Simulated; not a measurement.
**WO2: field gradients at two levels of theory**

Cell: a measured structure from the Crystallography Open Database (COD), its atoms then relaxed with PBE in this cell.

```cif
data_WO2
_symmetry_space_group_name_H-M 'P2_1/c'
_symmetry_Int_Tables_number 14
_cell_length_a 5.5635
_cell_length_b 4.8986
_cell_length_c 5.6644
_cell_angle_alpha 90.000
_cell_angle_beta 120.444
_cell_angle_gamma 90.000
loop_
_atom_site_label
_atom_site_type_symbol
_atom_site_symmetry_multiplicity
_atom_site_Wyckoff_symbol
_atom_site_fract_x
_atom_site_fract_y
_atom_site_fract_z
W W 4 e 0.7696 0.0066 0.7840
O5 O 4 e 0.8865 0.7800 0.1216
O9 O 4 e 0.6094 0.3017 0.9069
```

One atom of each set is listed.

First run. Method: Kohn–Sham DFT, PBE, plane waves and PAW, scalar-relativistic, collinear spin, 420 eV cutoff, Γ-centred 8×8×8 k-points, Fermi–Dirac smearing 0.05 eV. Start moments as typed (μB): 2 on each W, none on the rest.

```
site  V_zz (10²¹ V/m²)     η
   W             -7.93  0.71
  O5              3.33  0.59
  O9             -2.83  0.71
```

Second run. The same atoms and settings, except that the functional is r2SCAN and the cutoff is 500 eV.

(1) What does the second run give?

Results:

(1) 

| site | V_zz | η | change of V_zz |
| --- | --- | --- | --- |
| W | -8.55 | 0.84 | -0.62 |
| O5 | 3.34 | 0.69 | +0.01 |
| O9 | -2.83 | 0.75 | 0.00 |

The largest change of V_zz is on W, from -7.93 to -8.55. In per cent, |V_zz| changes by +8 on W, 0 on O (all sites that start above 2).

The run finds no gap above 0.1 eV (a metal, or nearly one), so the gradients can move by 10 % or more with the k-mesh. Without spin–orbit coupling the gradients at and beside W can be off by some per cent, at some sites by more. The start moments die out, and the run ends without spin.
For the first run: At this cell the PBE pressure is 6 GPa, so with PBE the cell would grow if it were relaxed.
For the second run: The largest force is 0.6 eV/Å, so the atoms aren't at the calculated equilibrium and relaxing them would move these values. The program didn't check the stability of this electronic state in full, so a lower one may lie near.

Two timed runs behind this (inputs of 12 atoms) took 4.1 min of wall time each, on 4 threads of Intel Xeon Platinum 8259CL (Skylake/Cascade Lake). Launch command: `dft run input.yaml --threads 4 --pin off --max-ram 8192MiB --backend cpu --events-out ev --progress --plain --runs-dir out`. The hosts were shared with other jobs. The program was a development build.
